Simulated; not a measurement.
**Hf (hcp): from the first guess to the electronic structure**

Task: find the zero-pressure cell of Hf (hcp) and describe its electrons.

Program: an electronic-structure code. Level of theory: DFT r²SCAN, scalar-relativistic, plane waves, PAW (the target; the first runs use scalar-relativistic PBE). These are calculated values, not measurements.

**Experimental background.**

The Raman-active E2g phonon at Γ lies at 85 cm⁻¹ at room temperature and atmospheric pressure, measured on a plate cut from a single crystal of 99.8% purity [1]. The source finds it close to the TO mode energy from neutron scattering [1].

For metallic hafnium, XPS with Al Kα radiation places the 4f7/2 level at 14.35 ± 0.05 eV, referenced to Ag 3d5/2 at 368.27 eV; the same paper quotes an earlier 14.31 eV [4]. A Hf(0001) substrate beneath a HfTe₅ film, measured with synchrotron light, gives 14.29 eV for 4f7/2 and 15.96 eV for 4f5/2 [3], a splitting of 1.67 eV. A calculation without spin-orbit coupling yields a single 4f level, to be compared with the weighted mean of this doublet, about 0.7 eV deeper than 4f7/2.

The superconducting transition temperature at atmospheric pressure is 0.128 K, quoted from earlier work [1]. In evaporated films on silicon, resistance appears on heating at 87 mK (60 nm) and 140 mK (97 nm) for a 99.95% source, and at 111 mK (100 nm) for a 99.9% source [2]. A 100 nm film on sapphire from the latter source gives 125 mK, and a 115 nm film on silicon has a critical temperature of 166.5 mK [2].

Two earlier X-ray diffraction experiments put the onset of the α to ω transition on compression at 45.8 GPa and, at room temperature, above 50.6 GPa [1]. Nonhydrostatic stress has been proposed as affecting the lower value [1]. Both show wide hysteresis [1], so neither onset is an equilibrium pressure.

The room-temperature resistivities, 6.7 × 10⁻⁷ Ω m for the 60 nm film and 6.9 × 10⁻⁷ Ω m for the 115 nm film [2], are doubtful as values for hafnium itself, being about twice the usual bulk figure. The normal-state resistivity of the thicker film at 20 mK is still about half its room-temperature value [2], a sign of strong defect or impurity scattering.

Sources

[1] "Phonon mode softening and elastic properties of hafnium under pressure" (2018, arXiv:1802.07531)
[2] "Investigation of Hafnium Thin Films for Design of TES Microcalorimeters" (2023, doi:10.3390/ma17010222)
[3] "Spontaneous Formation of a Superconductor-Topological Insulator-Normal Metal Layered Heterostructure" (2020, arXiv:2004.02742)
[4] "Hafnium silicide formation on Si(001)" (2002, arXiv:cond-mat/0202360)

The values used for the comparison:

“Reinvestigation of high pressure polymorphism in Hafnium metal”, 2014, arxiv:1405.0345 reports, for a bulk crystal of Hf at 300 K: lattice constant a 3.1975 Å.

How close the calculation comes is told below.

**1. The system as given**

The structure is hexagonal, space group P6_3/mmc (No. 194). Conventional cell: a = 3.200 Å, b = 3.200 Å, c = 5.062 Å, α = 90.00°, β = 90.00°, γ = 120.00°. Hf (site symmetry -6m2) has 12 Hf at 3.13 to 3.20 Å as nearest neighbours.

As a file:

```
Hf
1.0
     3.20000    0.00000    0.00000
    -1.60000    2.77128    0.00000
     0.00000    0.00000    5.06240
Hf
2
Direct
  0.33333 0.66667 0.75000
  0.66667 0.33333 0.25000
```

**2. Full relaxation (PBE, 8×8×4 mesh)**

Contents of input.yaml:

```yaml
crystal:
  lattice:
    - [3.2, 0.0, 0.0]
    - [-1.6, 2.7712812921, 0.0]
    - [0.0, 0.0, 5.0624]
  atoms:
    - { symbol: Hf, position: [0.3333333333, 0.6666666667, 0.75] }
    - { symbol: Hf, position: [0.6666666667, 0.3333333333, 0.25] }
basis:
  ecutwfc: 420
  ecutrho_ratio: 4
kpoints:
  mp_grid: { grid: [8, 8, 4] }
hamiltonian:
  xc: pbe
scf:
  occupations: { method: gaussian, width: 0.05 }
output:
  forces: true
  stress: true
  eigenvalues: true
relax:
  f_tol: 0.03
  max_steps: 60
  cell: { stress_tol: 0.3 }
```

Output, shortened:

```text
Warning: RAYON_NUM_THREADS=8 ignored (pool sized by the plan → 8); use --threads N
[...]
Pseudopotentials: kind: paw
Pseudopotential: Hf, paw, valence charge 26, recommended cutoff 420 eV (normal), Hf.paw
Functional definition: PBE
[...]
Crystal: 2 atoms, lattice volume = 44.894 Å³
Basis set: ecut = 420 eV, 881 PW (Γ), exchange–correlation on 48×48×72 points (8 copies of the dense FFT grid, shifted against one another)
Bands: 32, of which v1, the nominal top of the filled ones, is band 26 counted from 1 (25 counted from 0)
Symmetry: 24 space group operations
Space group: P63/mmc (ITA 194), of the structure as read, at distance tolerance 3.6e-5 Å
k-points: 30 of 256
[...]
SCF iter   1: F=—  HF=-31442.738338 eV  |F-HF|=—  |Δ(HF+E_count)|=         —  Δρ=3.24e-3  dr2=2.26e-3  ethr=1.77e-3  ⟨swp⟩=4.7  Hψ=3171  notcnv=0
[...]
relax step   1: F+E_penalty+E_count = -31442.73895099 eV  Δ(F+E_penalty+E_count) = +0.000e0 eV  max|allowed force component| = 4.626e-17 eV/Å  Δτ_max = 0.0000 Å  P = +0.234 GPa  Ω = 44.894 Å³  (6 SCF iters, dr2 threshold 1.00e-7 eV, accepted)
[...]
relax step   3: F+E_penalty+E_count = -31442.73919345 eV  Δ(F+E_penalty+E_count) = -1.483e-4 eV  max|allowed force component| = 3.759e-16 eV/Å  Δτ_max = 0.0000 Å  P = +0.005 GPa  Ω = 45.000 Å³  energy of the carried Pulay correction = -2.893e-5 eV  (4 SCF iters, dr2 threshold 2.00e-7 eV, accepted)
[...]
relax step   4: F+E_penalty+E_count = -31442.73922473 eV  Δ(F+E_penalty+E_count) = -3.128e-5 eV  max|allowed force component| = 3.759e-16 eV/Å  Δτ_max = 0.0000 Å  P = +0.005 GPa  Ω = 45.000 Å³  stress off target by 6.25e-3 GPa  SCF on the basis re-selected at this cell (its energy is not [...]
SCF converged after 5 iterations
Free energy (F): -31442.739225 eV
[...]
E sigma→0 (E₀):  -31442.738468 eV
Entropy (-TS):   -0.001513 eV (-0.756 meV/atom)
Fermi energy:    19.833454 eV
[...]
--- Forces (eV/Å), atoms counted from 1 ---
  atom   1  Hf    -0.00000000    -0.00000000    -0.00000000
  atom   2  Hf     0.00000000     0.00000000     0.00000000
[...]
--- Stress (GPa, compression-positive) ---
        0.004512      -0.000000       0.000000
        0.000000       0.004512       0.000000
        0.000000       0.000000       0.006249
  P = ⅓ Tr σ = 0.0051 GPa (0.051 kbar)
--- Band table (eV; the first three rows and the last of 30) ---
[...]
--- Relaxed structure (3 steps of the walk, 3 accepted, 1 SCFs on fresh bases) ---
  F+E_penalty+E_count = -31442.73922473 eV   max|allowed force component| = 3.759e-16 eV/Å   (the final SCF, on the basis selected at the relaxed cell)
  cell:  # Å, volume = 45.0003 Å³
    - [3.197923131719762, -1.1560328883035242e-34, -2.6010739986829293e-34]
    - [-1.598961565859881, 2.769482671419204, 5.555440857086353e-34]
    - [-4.11489906592397e-34, 7.772587124523054e-34, 5.080989943602918]
  atoms:
    - { symbol: Hf, position: [0.33333333333333326, 0.6666666666666665, 0.75] }
    - { symbol: Hf, position: [0.6666666666666666, 0.33333333333333326, 0.24999999999999997] }
```

Run time: 4.1 s. Hardware: 8 threads of an x86-64 CPU, shared host; peak memory 0.54 GiB.

Step by step:

```
step  energy from step 1 (meV/atom)  largest force component (eV/Å)  pressure (GPa)  volume (Å³/atom)
   1                            0.0                           0.000            0.23            22.447
   2                            0.0                           0.000           -0.29            22.562
   3                           -0.1                           0.000            0.00            22.500
   4                           -0.1                           0.000            0.01            22.500
```

Step 1 is the start. Step 4 repeats the geometry before it on a plane-wave basis chosen anew for the final cell, which leaves the energy as it was.

This gives: volume 22.500 Å³/atom, pressure 0.01 GPa, a metal on this mesh.

**3. First run at r²SCAN**

Contents of input.yaml:

```yaml
crystal:
  lattice:
    - [3.1979231317, 0.0, 0.0]
    - [-1.5989615659, 2.7694826714, 0.0]
    - [0.0, 0.0, 5.0809899436]
  atoms:
    - { symbol: Hf, position: [0.3333333333, 0.6666666667, 0.75] }
    - { symbol: Hf, position: [0.6666666667, 0.3333333333, 0.25] }
basis:
  ecutwfc: 500
  ecutrho_ratio: 4
kpoints:
  mp_grid: { grid: [16, 16, 8] }
hamiltonian:
  xc: r2scan
scf:
  occupations: { method: gaussian, width: 0.05 }
output:
  forces: true
  stress: true
  eigenvalues: true
relax:
  f_tol: 0.02
  max_steps: 40
  cell: { stress_tol: 0.2, fix: [volume] }
```

Output, shortened:

```text
Warning: RAYON_NUM_THREADS=8 ignored (pool sized by the plan → 8); use --threads N
[...]
[... 1 set-up line as earlier in the session ...]
Pseudopotential: Hf, paw, valence charge 26, recommended cutoff 500 eV (meta_gga), Hf.paw
Functional definition: r2SCAN
[...]
Crystal: 2 atoms, lattice volume = 45.000 Å³
Basis set: ecut = 500 eV, 1117 PW (Γ), exchange–correlation on 96×96×160 points (64 copies of the dense FFT grid, shifted against one another)
Bands: 32, of which v1, the nominal top of the filled ones, is band 26 counted from 1 (25 counted from 0)
[... 2 set-up lines as earlier in the session ...]
k-points: 150 of 2048
[...]
SCF iter   1: F=—  HF=-31466.107908 eV  |F-HF|=—  |Δ(HF+E_count)|=         —  Δρ=8.98e-3  dr2=1.93e-2  dr2_τ=3.51e-2  ethr=1.77e-3  ⟨swp⟩=3.8  Hψ=15500  notcnv=0
[...]
--- Forces (eV/Å), atoms counted from 1 ---
  atom   1  Hf     0.00000000    -0.00000000     0.00000000
  atom   2  Hf     0.00000000     0.00000000     0.00000000
[...]
--- Stress (GPa, compression-positive) ---
       -0.703813      -0.000000       0.000000
        0.000000      -0.703813      -0.000000
        0.000000      -0.000000      -0.725954
  P = ⅓ Tr σ = -0.7112 GPa (-7.112 kbar)
--- Band table (eV; the first three rows and the last of 150) ---
[...]
--- Relaxed structure (3 steps of the walk, 3 accepted, 1 SCFs on fresh bases) ---
  F+E_penalty+E_count = -31466.12503964 eV   max|allowed force component| = 2.776e-17 eV/Å   (the final SCF, on the basis selected at the relaxed cell)
  cell:  # Å, volume = 45.0003 Å³
    - [3.2053934443143866, 2.8934936311164143e-11, 1.587260745552501e-34]
    - [-1.6026967221822517, 2.7759521518858916, 2.060846294435371e-35]
    - [2.5219042340414713e-34, 1.8341121702119793e-34, 5.057334592593934]
  atoms:
    - { symbol: Hf, position: [0.33333333333333337, 0.6666666666666666, 0.75] }
    - { symbol: Hf, position: [0.6666666666666667, 0.3333333333333333, 0.24999999999999997] }
```

Wall time 16 s (8 threads of an x86-64 CPU, shared host); peak memory 0.8 GiB.

How the relaxation went:

```
step  energy from step 1 (meV/atom)  largest force component (eV/Å)  pressure (GPa)  volume (Å³/atom)
   1                            0.0                           0.000           -0.70            22.500
   2                           -0.3                           0.000           -0.71            22.500
   3                           -0.3                           0.000           -0.71            22.500
   4                           -0.3                           0.000           -0.71            22.500
```

Step 1 is the start. Step 4 repeats the geometry before it on a plane-wave basis chosen anew for the final cell, which leaves the energy as it was.

Read off: volume 22.500 Å³/atom, pressure -0.71 GPa, no gap.

**4. Volume 22.393 Å³/atom, shape and atoms relaxed**

input.yaml: that of step 3 with these lines changed.

```diff
@@ -2,5 +2,5 @@
   lattice:
-    - [3.1979231317, 0.0, 0.0]
-    - [-1.5989615659, 2.7694826714, 0.0]
-    - [0.0, 0.0, 5.0809899436]
+    - [3.2003195169, 0.0, 0.0]
+    - [-1.6001597585, 2.7715580019, 0.0]
+    - [0.0, 0.0, 5.0493291639]
   atoms:
@@ -22,4 +22,4 @@
 relax:
-  f_tol: 0.02
+  f_tol: 0.01
   max_steps: 40
-  cell: { stress_tol: 0.2, fix: [volume] }
+  cell: { stress_tol: 0.1, fix: [volume] }
```

Output, shortened:

```text
Warning: RAYON_NUM_THREADS=8 ignored (pool sized by the plan → 8); use --threads N
[...]
[... 3 set-up lines as earlier in the session ...]
[...]
Crystal: 2 atoms, lattice volume = 44.787 Å³
Basis set: ecut = 500 eV, 1117 PW (Γ), exchange–correlation on 96×96×160 points (64 copies of the dense FFT grid, shifted against one another)
Bands: 32, of which v1, the nominal top of the filled ones, is band 26 counted from 1 (25 counted from 0)
[... 2 set-up lines as earlier in the session ...]
k-points: 150 of 2048
[...]
SCF iter   1: F=—  HF=-31466.108253 eV  |F-HF|=—  |Δ(HF+E_count)|=         —  Δρ=8.98e-3  dr2=1.91e-2  dr2_τ=3.49e-2  ethr=1.77e-3  ⟨swp⟩=3.8  Hψ=15507  notcnv=0
[...]
Fermi energy:    19.832828 eV
[...]
--- Forces (eV/Å), atoms counted from 1 ---
  atom   1  Hf     0.00000000     0.00000000     0.00000000
  atom   2  Hf    -0.00000000    -0.00000000     0.00000000
[...]
--- Stress (GPa, compression-positive) ---
       -0.181895      -0.000000       0.000000
       -0.000000      -0.181895       0.000000
        0.000000       0.000000      -0.208565
  P = ⅓ Tr σ = -0.1908 GPa (-1.908 kbar)
--- Band table (eV; the first three rows and the last of 150) ---
[...]
--- Relaxed structure (1 steps of the walk, 1 accepted, 1 SCFs on fresh bases) ---
  F+E_penalty+E_count = -31466.12564251 eV   max|allowed force component| = 9.252e-17 eV/Å   (the final SCF, on the basis selected at the relaxed cell)
  cell:  # Å, volume = 44.7869 Å³
    - [3.2003195169216263, 2.88675178983229e-11, 0.0]
    - [-1.6001597584858132, 2.771558001866837, 0.0]
    - [0.0, 0.0, 5.0493291639]
  atoms:
    - { symbol: Hf, position: [0.33333333333333326, 0.6666666666666665, 0.7499999999999998] }
    - { symbol: Hf, position: [0.6666666666666665, 0.33333333333333326, 0.24999999999999994] }
```

It took 9 s on 8 threads of an x86-64 CPU, shared host; peak memory 0.79 GiB.

Step by step:

```
step  energy from step 1 (meV/atom)  largest force component (eV/Å)  pressure (GPa)  volume (Å³/atom)
   1                            0.0                           0.000           -0.19            22.393
   2                            0.0                           0.000           -0.19            22.393
```

Step 1 is the start. Step 2 repeats the geometry before it on a plane-wave basis chosen anew for the final cell, which leaves the energy as it was.

This gives: volume 22.393 Å³/atom, pressure -0.19 GPa, a metal on this mesh.

**5. Next volume: 22.355 Å³/atom, shape and atoms relaxed**

input.yaml: that of step 4 with these lines changed.

```diff
@@ -2,5 +2,5 @@
   lattice:
-    - [3.2003195169, 0.0, 0.0]
-    - [-1.6001597585, 2.7715580019, 0.0]
-    - [0.0, 0.0, 5.0493291639]
+    - [3.1984882079, 0.0, 0.0]
+    - [-1.599244104, 2.7699720418, 0.0]
+    - [0.0, 0.0, 5.0464398018]
   atoms:
```

Output, shortened:

```text
Warning: RAYON_NUM_THREADS=8 ignored (pool sized by the plan → 8); use --threads N
[...]
[... 3 set-up lines as earlier in the session ...]
[...]
Crystal: 2 atoms, lattice volume = 44.710 Å³
Basis set: ecut = 500 eV, 1117 PW (Γ), exchange–correlation on 96×96×160 points (64 copies of the dense FFT grid, shifted against one another)
Bands: 32, of which v1, the nominal top of the filled ones, is band 26 counted from 1 (25 counted from 0)
[... 1 set-up line as earlier in the session ...]
Space group: P63/mmc (ITA 194), of the structure as read, at distance tolerance 3.5e-5 Å
k-points: 150 of 2048
[...]
SCF iter   1: F=—  HF=-31466.107972 eV  |F-HF|=—  |Δ(HF+E_count)|=         —  Δρ=8.99e-3  dr2=1.91e-2  dr2_τ=3.48e-2  ethr=1.77e-3  ⟨swp⟩=3.7  Hψ=15497  notcnv=0
[...]
Fermi energy:    19.869918 eV
[...]
--- Forces (eV/Å), atoms counted from 1 ---
  atom   1  Hf    -0.00000000     0.00000000     0.00000000
  atom   2  Hf     0.00000000    -0.00000000     0.00000000
[...]
--- Stress (GPa, compression-positive) ---
        0.008498      -0.000000       0.000000
       -0.000000       0.008498       0.000000
        0.000000       0.000000      -0.018351
  P = ⅓ Tr σ = -0.0005 GPa (-0.005 kbar)
--- Band table (eV; the first three rows and the last of 150) ---
[...]
--- Relaxed structure (1 steps of the walk, 1 accepted, 1 SCFs on fresh bases) ---
  F+E_penalty+E_count = -31466.12568827 eV   max|allowed force component| = 1.295e-16 eV/Å   (the final SCF, on the basis selected at the relaxed cell)
  cell:  # Å, volume = 44.7101 Å³
    - [3.1984882079309673, 2.8867532896100732e-11, 0.0]
    - [-1.5992441039904837, 2.7699720417587477, 0.0]
    - [0.0, 0.0, 5.0464398018]
  atoms:
    - { symbol: Hf, position: [0.3333333333333333, 0.6666666666666666, 0.7499999999999999] }
    - { symbol: Hf, position: [0.6666666666666666, 0.33333333333333337, 0.24999999999999997] }
```

It took 8.2 s on 8 threads of an x86-64 CPU, shared host; peak memory 0.79 GiB.

Relaxation path:

```
step  energy from step 1 (meV/atom)  largest force component (eV/Å)  pressure (GPa)  volume (Å³/atom)
   1                            0.0                           0.000            0.00            22.355
   2                            0.0                           0.000            0.00            22.355
```

Step 1 is the start. Step 2 repeats the geometry before it on a plane-wave basis chosen anew for the final cell, which leaves the energy as it was. The run keeps the 24 symmetry operations that it found, so it can't reach a distortion that breaks them.

Read off: volume 22.355 Å³/atom, pressure 0.00 GPa, a metal on this mesh.

**6. Pressure against volume so far**

```
step   level     mesh       relaxed  volume (Å³/atom)  pressure (GPa)
   2     PBE    8×8×4           all            22.500            0.01
   3  r²SCAN  16×16×8  shape, atoms            22.500           -0.71
   4  r²SCAN  16×16×8  shape, atoms            22.393           -0.19
   5  r²SCAN  16×16×8  shape, atoms            22.355            0.00
```

The cell before and after:

| cell as typed | before | after | change |
| --- | --- | --- | --- |
| a (Å) | 3.200 | 3.198 | 0 % |
| b (Å) | 3.200 | 3.198 | 0 % |
| c (Å) | 5.062 | 5.046 | -0.3 % |
| volume (Å³/atom) | 22.447 | 22.355 | -0.4 % |
| shortest distance (Å) | 3.134 | 3.127 | -0.2 % |
| space group | P6_3/mmc | P6_3/mmc | same |

(Part 1 of 2 ends here.)
